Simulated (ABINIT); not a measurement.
Crystal: K2S.

```xyz
3
Lattice="0.0000 3.7069 3.7069 3.7069 0.0000 3.7069 3.7069 3.7069 0.0000" Properties=species:S:1:pos:R:3 pbc="T T T"
K     1.8535    1.8535    1.8535
K     5.5604    5.5604    5.5604
S     0.0000    0.0000    0.0000
```

The cell is a database's computed one.

Base run:

* Program: ABINIT 10.8.3 (patched build)
* Functional: PBEsol
* Potentials or basis: PseudoDojo NC SR PBEsol v0.4.1 standard
* Cutoff: 1007 eV
* k mesh: 6 × 6 × 6
* Occupations: fermi-dirac, width 0.05 eV
* Spin: no spin polarisation

Its results: band gap on the k mesh 2.27 eV, indirect (least direct gap 2.47 eV); pressure -0.6 GPa.

Task: The run is repeated on the same cell with these changes: functional from PBEsol to r2SCAN; potentials or basis from PseudoDojo NC SR PBEsol v0.4.1 standard to JTH PAW PBE v2.0; cutoff from 1007 eV to 653 eV. What comes out?

Result: Band gap on the k mesh 2.75 eV, indirect (least direct gap 2.93 eV); pressure 0.0 GPa.

Caveats: the PAW data sets were made with another functional, which shifts forces and pressure a little (some runs).

Wall time of the runs with 3 atoms in the input: PBEsol band structure, 2.7 min; r2SCAN band structure, 2.9 min. They ran on 4 MPI ranks of Arm Neoverse V2. Launch command: `mpirun --bind-to none -np 4 abinit run.abi > log 2>&1`. Each time covers all that its run computed. The hosts were shared with other jobs, which can slow a run.
